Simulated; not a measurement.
# C (Fd-3m): notebook, part 2 of 2

The steps go on from the part before.

## 5. Single point, PBE, 5.44 Å³/atom (volume scaled by 0.96)

Input file input.yaml:

```yaml
crystal:
  lattice:
    - [0.0, 1.7592674508, 1.7592674508]
    - [1.7592674508, 0.0, 1.7592674508]
    - [1.7592674508, 1.7592674508, 0.0]
  atoms:
    - { symbol: C, position: [0.75, 0.75, 0.75] }
    - { symbol: C, position: [0.5, 0.5, 0.5] }
hamiltonian:
  xc: pbe
  pseudopotentials: { kind: paw, accuracy: stringent }
kpoints:
  mp_grid: { grid: [13, 13, 13] }
scf:
  occupations: { method: fermi_dirac, width: 0.05 }
output:
  forces: true
  stress: true
  eigenvalues: true
```

Started as:

```console
> dft run input.yaml --threads 2 --pin off --max-ram 5120MiB --backend cpu --events-out ev --progress --plain --runs-dir out
```

Run time: 0.48 s. Hardware: 2 threads of Arm Neoverse V2, shared host; peak memory 0.26 GiB.

It converged, with:

| Item | Value |
| --- | --- |
| Free energy | -501.5592 eV |
| Pressure | 21.7 GPa |
| Band gap on the k mesh | 4.25 eV, indirect (least direct gap 5.72 eV) |

Caveat: odd divisions of the mesh miss points on the zone boundary, where band edges often lie, so the gap on the mesh can be too wide.

## 6. Single point, PBE, 5.56 Å³/atom (volume scaled by 0.98)

Changes to input.yaml since step 5:

```diff
@@ -2,5 +2,5 @@
   lattice:
-    - [0.0, 1.7592674508, 1.7592674508]
-    - [1.7592674508, 0.0, 1.7592674508]
-    - [1.7592674508, 1.7592674508, 0.0]
+    - [0.0, 1.7714007132, 1.7714007132]
+    - [1.7714007132, 0.0, 1.7714007132]
+    - [1.7714007132, 1.7714007132, 0.0]
   atoms:
@@ -19 +19,5 @@
   eigenvalues: true
+  write_density: true
+  write_potential: true
+  elf: true
+  volumetric_format: npy
```

Potentials or basis: SSSP precision PAW.

Started as:

```console
> dft run input.yaml --threads 2 --pin off --max-ram 5120MiB --backend cpu --events-out ev --progress --plain --runs-dir out
```

Wall time 0.63 s (2 threads of Arm Neoverse V2, shared host); peak memory 0.27 GiB.

It converged, with:

```
Free energy            : -501.5826 eV
Pressure               : 11.5 GPa
Band gap on the k mesh : 4.20 eV, indirect (least direct gap 5.66 eV)
```

Caveat: odd divisions of the mesh miss points on the zone boundary, where band edges often lie, so the gap on the mesh can be too wide.

## 7. Single point, PBE, 5.67 Å³/atom

Input file input.yaml:

```yaml
crystal:
  lattice:
    - [0.0, 1.78337, 1.78337]
    - [1.78337, 0.0, 1.78337]
    - [1.78337, 1.78337, 0.0]
  atoms:
    - { symbol: C, position: [0.75, 0.75, 0.75] }
    - { symbol: C, position: [0.5, 0.5, 0.5] }
hamiltonian:
  xc: pbe
  pseudopotentials: { kind: paw, accuracy: stringent }
kpoints:
  mp_grid: { grid: [13, 13, 13] }
scf:
  occupations: { method: fermi_dirac, width: 0.05 }
output:
  forces: true
  stress: true
  eigenvalues: true
```

Started as:

```console
> dft run input.yaml --threads 2 --pin off --max-ram 5120MiB --backend cpu --events-out ev --progress --plain --runs-dir out
```

It took 0.51 s on 2 threads of Arm Neoverse V2, shared host; peak memory 0.28 GiB.

The run converged. Its results:

| Property | Result |
| --- | --- |
| Free energy | -501.5923 eV |
| Pressure | 2.3 GPa |
| Band gap on the k mesh | 4.16 eV, indirect (least direct gap 5.60 eV) |

Caveat: odd divisions of the mesh miss points on the zone boundary, where band edges often lie, so the gap on the mesh can be too wide.

## 8. Single point, PBE, 5.79 Å³/atom (volume scaled by 1.02)

Changes to input.yaml since step 7:

```diff
@@ -2,5 +2,5 @@
   lattice:
-    - [0.0, 1.78337, 1.78337]
-    - [1.78337, 0.0, 1.78337]
-    - [1.78337, 1.78337, 0.0]
+    - [0.0, 1.7951807415, 1.7951807415]
+    - [1.7951807415, 0.0, 1.7951807415]
+    - [1.7951807415, 1.7951807415, 0.0]
   atoms:
```

Started as:

```console
> dft run input.yaml --threads 2 --pin off --max-ram 5120MiB --backend cpu --events-out ev --progress --plain --runs-dir out
```

Run time: 0.52 s. Hardware: 2 threads of Arm Neoverse V2, shared host; peak memory 0.28 GiB.

It converged, with:

```
Free energy            : -501.5894 eV
Pressure               : -6.2 GPa
Band gap on the k mesh : 4.12 eV, indirect (least direct gap 5.55 eV)
```

Caveat: odd divisions of the mesh miss points on the zone boundary, where band edges often lie, so the gap on the mesh can be too wide.

## 9. Single point, PBE, 5.90 Å³/atom (volume scaled by 1.04)

Changes to input.yaml since step 8:

```diff
@@ -2,5 +2,5 @@
   lattice:
-    - [0.0, 1.7951807415, 1.7951807415]
-    - [1.7951807415, 0.0, 1.7951807415]
-    - [1.7951807415, 1.7951807415, 0.0]
+    - [0.0, 1.806838086, 1.806838086]
+    - [1.806838086, 0.0, 1.806838086]
+    - [1.806838086, 1.806838086, 0.0]
   atoms:
```

Potentials or basis: SSSP precision PAW.

Started as:

```console
> dft run input.yaml --threads 2 --pin off --max-ram 5120MiB --backend cpu --events-out ev --progress --plain --runs-dir out
```

Wall time 0.52 s (2 threads of Arm Neoverse V2, shared host); peak memory 0.28 GiB.

Results (log left out):

- Free energy: -501.5751 eV
- Pressure: -13.9 GPa
- Band gap on the k mesh: 4.07 eV, indirect (least direct gap 5.49 eV)

Caveat: odd divisions of the mesh miss points on the zone boundary, where band edges often lie, so the gap on the mesh can be too wide.

## 10. Single point, PBE, 6.01 Å³/atom (volume scaled by 1.06)

Changes to input.yaml since step 9:

```diff
@@ -2,5 +2,5 @@
   lattice:
-    - [0.0, 1.806838086, 1.806838086]
-    - [1.806838086, 0.0, 1.806838086]
-    - [1.806838086, 1.806838086, 0.0]
+    - [0.0, 1.8183469191, 1.8183469191]
+    - [1.8183469191, 0.0, 1.8183469191]
+    - [1.8183469191, 1.8183469191, 0.0]
   atoms:
```

Started as:

```console
> dft run input.yaml --threads 2 --pin off --max-ram 5120MiB --backend cpu --events-out ev --progress --plain --runs-dir out
```

Run time: 0.52 s. Hardware: 2 threads of Arm Neoverse V2, shared host; peak memory 0.28 GiB.

Results (log left out):

| Item | Value |
| --- | --- |
| Free energy | -501.5505 eV |
| Pressure | -20.9 GPa |
| Band gap on the k mesh | 4.03 eV, indirect (least direct gap 5.44 eV) |

Caveat: odd divisions of the mesh miss points on the zone boundary, where band edges often lie, so the gap on the mesh can be too wide.

## 11. Equation of state, PBE

Potentials or basis: SSSP precision PAW.

This step only gathers the single runs of the series.

Results:

| Quantity | Value |
| --- | --- |
| Equilibrium volume | 5.70 Å³/atom |
| Bulk modulus | 434 GPa |
| Pressure derivative of the bulk modulus | 3.7 |

Energy against volume, from the lowest point:
```
volume (Å³/atom)  energy (meV/atom)
           5.332              35.83
           5.445              16.55
           5.558               4.83
           5.672               0.00
           5.785               1.43
           5.899               8.57
           6.012              20.90
```

## 12. Band structure, PBE

Input file input.yaml:

```yaml
crystal:
  lattice:
    - [0.0, 1.78337, 1.78337]
    - [1.78337, 0.0, 1.78337]
    - [1.78337, 1.78337, 0.0]
  atoms:
    - { symbol: C, position: [0.75, 0.75, 0.75] }
    - { symbol: C, position: [0.5, 0.5, 0.5] }
hamiltonian:
  xc: pbe
  pseudopotentials: { kind: nc, source: spms }
kpoints:
  mp_grid: { grid: [13, 13, 13] }
  band_path:
    path:
      - [[0.0, 0.0, 0.0], [0.5, 0.0, 0.5], [0.5, 0.25, 0.75], [0.375, 0.375, 0.75], [0.0, 0.0, 0.0], [0.5, 0.5, 0.5], [0.625, 0.25, 0.625], [0.5, 0.25, 0.75], [0.5, 0.5, 0.5], [0.375, 0.375, 0.75]]
      - [[0.625, 0.25, 0.625], [0.5, 0.0, 0.5]]
    npoints: 14
scf:
  occupations: { method: fermi_dirac, width: 0.05 }
  n_extra_bands: 6
output:
  forces: true
  stress: true
  eigenvalues: true
  fatbands: false
```

Potentials or basis: SPMS NC.

Started as:

```console
> dft run input.yaml --threads 2 --pin off --max-ram 5120MiB --backend cpu --events-out ev --progress --plain --runs-dir out
```

Wall time 1.4 s (2 threads of Arm Neoverse V2, shared host); peak memory 0.26 GiB.

It converged, with:

```yaml
Free_energy: -327.5623 eV
Pressure: 2.3 GPa
Band_gap_on_the_k_mesh: 4.20 eV, indirect (least direct gap 5.63 eV)
Band_gap_along_the_path: 4.18 eV, indirect (least direct gap 5.63 eV)
```

Levels at the corners of the path, in eV from the valence-band top:
```
point  band 1  band 2  band 3  band 4  band 5  band 6  band 7  band 8  band 9
    Γ  -21.49    0.00    0.00    0.00    5.63    5.63    5.63   13.33   19.30
    X  -12.78  -12.78   -6.32   -6.32    4.83    4.83   16.82   16.82   23.23
    W  -11.99  -11.99   -8.33   -8.33   10.68   10.68   12.35   12.35   21.37
    K  -12.99  -11.75   -9.33   -5.38    5.74   10.80   14.39   15.64   18.75
    Γ  -21.49    0.00    0.00    0.00    5.63    5.63    5.63   13.33   19.30
    L  -15.71  -13.39   -2.81   -2.81    8.52    8.52    8.89   15.71   21.90
    U  -12.99  -11.75   -9.33   -5.38    5.74   10.80   14.39   15.64   18.75
    W  -11.99  -11.99   -8.33   -8.33   10.68   10.68   12.35   12.35   21.37
    L  -15.71  -13.39   -2.81   -2.81    8.52    8.52    8.89   15.71   21.90
    K  -12.99  -11.75   -9.33   -5.38    5.74   10.80   14.39   15.64   18.75
    U  -12.99  -11.75   -9.33   -5.38    5.74   10.80   14.39   15.64   18.75
    X  -12.78  -12.78   -6.32   -6.32    4.83    4.83   16.82   16.82   23.23
```

Caveat: the pressure holds a Pulay correction of +0.8 GPa for the finite cutoff. PBE gaps usually lie below the measured ones, often by a third to a half.

## 13. The runs side by side

| task | level | potentials or basis | cutoff (eV) | points for each segment of the path | gap on the mesh (eV) | pressure (GPa) |
| --- | --- | --- | --- | --- | --- | --- |
| band structure | exchange-only PBE | built-in PAW | 420 | 14 | 4.49 | 31.8 |
| band structure | PBE | built-in PAW polarizable | 420 | 14 | 4.15 | 1.8 |
| equation of state | PBE | SSSP precision PAW | 612 | - | - | - |
| band structure | PBE | SPMS NC | 1034 | 14 | 4.20 | 2.3 |

Alike in all rows: no spin polarisation; cell as given; k mesh 13 × 13 × 13; smearing fermi-dirac 0.05 eV.

Caveats: the pressure on the cell as given is tens of GPa (some runs); the PAW data sets come from PBE, with cores solved anew for the run's functional, which leaves a small shift of forces and pressure (some runs).

Total energies depend on the potentials used, so only differences within one code and one set of settings carry meaning.

## 14. How close it comes

Step 11. Measured bulk modulus of C: 442 GPa (quoted in “Equation of state of cubic boron nitride at high pressures and temperatures”, 2007, arxiv:cond-mat/0702656). This calculation gives 434 GPa (-1.9 %). 3 values of this kind are on record (442 to 444.8 GPa); this one was drawn at random among those near their median, those with a stated uncertainty first. The fit is for a static lattice scaled at fixed shape and fixed fractional positions. The cell as given is a measured one (5.67 Å³/atom); PBE puts the equilibrium volume +0.5 % from it, thermal expansion not counted.
